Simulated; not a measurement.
HgO: equation of state with PBE

The system is HgO.

```xyz
2
Lattice="-1.1624 2.5809 1.2858 1.5170 -2.9997 2.2752 1.5789 3.2493 -1.9422" Properties=species:S:1:pos:R:3 pbc="T T T"
Hg    3.0925    0.2570    0.3357
O     0.2720    2.8364    0.2744
```

```
Program             : unnamed code
Task                : equation of state
Functional          : PBE
Potentials or basis : built-in PAW earlier set
Cutoff              : 930 eV
Density cutoff      : 4650 eV
k mesh              : 10 × 10 × 9
Occupations         : fermi-dirac, width 0.05 eV
Spin                : no spin polarisation
```

| Quantity | Value |
| --- | --- |
| Equilibrium volume | outside the volumes run |

Energy against volume, from the lowest point:
```csv
volume (Å³/atom),energy (meV/atom)
14.628,411.81
14.940,321.75
15.251,241.38
15.562,169.80
15.873,106.18
16.185,49.80
16.496,0.00
```

All runs of the series together: 3.5 min on 2 threads of Intel(R) Xeon(R) Platinum 8375C CPU @ 2.90GHz (Ice Lake), with other jobs on the host.

The run has no spin-orbit coupling, so splittings on Hg are missing.
